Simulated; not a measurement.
**MgRh: properties at the relaxed cell**

One table from this session's results is given with a row withheld; the runs are named, their logs left out.

Program: an electronic-structure code. Level of theory: DFT PBE, scalar-relativistic, plane waves, PAW. These are calculated values, not measurements.

1 further run of the same task is left out (set aside as unsound or not needed).

## The system as given

The structure is cubic, space group Pm-3m (No. 221). The conventional cell has a = 3.122 Å, b = 3.122 Å, c = 3.122 Å, α = 90.00°, β = 90.00°, γ = 90.00°. Around Mg (site symmetry m-3m) lie 8 Rh at 2.70 Å. Rh (site symmetry m-3m) has 8 Mg at 2.70 Å as nearest neighbours.

Coordinates:

```xyz
2
Lattice="3.1223 0.0000 0.0000 0.0000 3.1223 0.0000 0.0000 0.0000 3.1223" Properties=species:S:1:pos:R:3 pbc="T T T"
Mg    0.0000    0.0000    0.0000
Rh    1.5611    1.5611    1.5611
```

It is the result of an earlier relaxation at this level (volume 15.22 Å³/atom; gap on the mesh: none (metal)).

The first run:

Contents of input.yaml:

```yaml
crystal:
  lattice:
    - [3.122279099, 0.0, 0.0]
    - [0.0, 3.122279099, 0.0]
    - [0.0, 0.0, 3.122279099]
  atoms:
    - { symbol: Mg, position: [0.0, 0.0, 0.0] }
    - { symbol: Rh, position: [0.5, 0.5, 0.5] }
basis:
  ecutwfc: 420
kpoints:
  mp_grid: { grid: [14, 14, 14] }
  band_path:
    path:
      - [[0.0, 0.0, 0.0], [0.0, 0.5, 0.0], [0.5, 0.5, 0.0], [0.0, 0.0, 0.0], [0.5, 0.5, 0.5], [0.0, 0.5, 0.0]]
      - [[0.5, 0.5, 0.5], [0.5, 0.5, 0.0]]
    npoints: 14
hamiltonian:
  xc: pbe
scf:
  occupations: { method: gaussian, width: 0.1 }
  n_extra_bands: 6
output:
  forces: true
  stress: true
  eigenvalues: true
  populations: true
  dos: { projected: true, de: 0.02, nscf_kmesh: { grid: [21, 21, 21] } }
  bader: true
  write_density: true
  write_potential: true
  elf: true
  volumetric_format: npy
```

On the command line:

```sh
$ dft run input.yaml --threads 1 --pin off --max-ram 2560MiB --backend cpu --events-out ev --progress --plain --runs-dir out
```

Among the steps run: Static run: bands, density of states and charges; Back to the database's cell; Volume × 0.97; The cell scaled to 1.03 of its volume; Point at V/V0 = 0.94; The cell scaled to 1.06 of its volume; Volume × 0.91; Volume × 1.10; Volume × 0.88.

One of the session's tables, all rows but one given; the rest of the session is left out.

It belongs to the step «Equation of state». 

```
volume (Å³/atom)  energy above the lowest point (meV/atom)  pressure (GPa)
          13.393                                      99.2           19.64
          13.849                                      52.4           13.43
          14.306                                      21.9            8.19
          14.762                                         ?               ?
          15.219                                       0.0           -0.02
          15.676                                       4.8           -3.21
          16.132                                      17.9           -5.92
          16.741                                      46.3           -8.89
```

Estimate the missing values for volume (Å³/atom) = 14.762.

Worked estimate for «energy above the lowest point (meV/atom)». A straight line through the neighbours (14.306, 21.9) and (15.219, 0.0) gives 21.9 + (0.0 − 21.9) × (14.762 − 14.306) / (15.219 − 14.306) = 11.0; a parabola fitted to 4 rows on both sides gives 5.1.

**Answer.** energy above the lowest point (meV/atom): 5.1; pressure (GPa): 3.75. In «energy above the lowest point (meV/atom)» the line misses by +5.9 and the parabola by 0.0.

Wall-clock times with 2 atoms in the input, where recorded: PBE single point (9 runs), 4.4 to 11 s each; PBE cell relaxation, 7.7 s. They ran on one thread (processor not recorded). This isn't a like-for-like benchmark. The program was a development build.
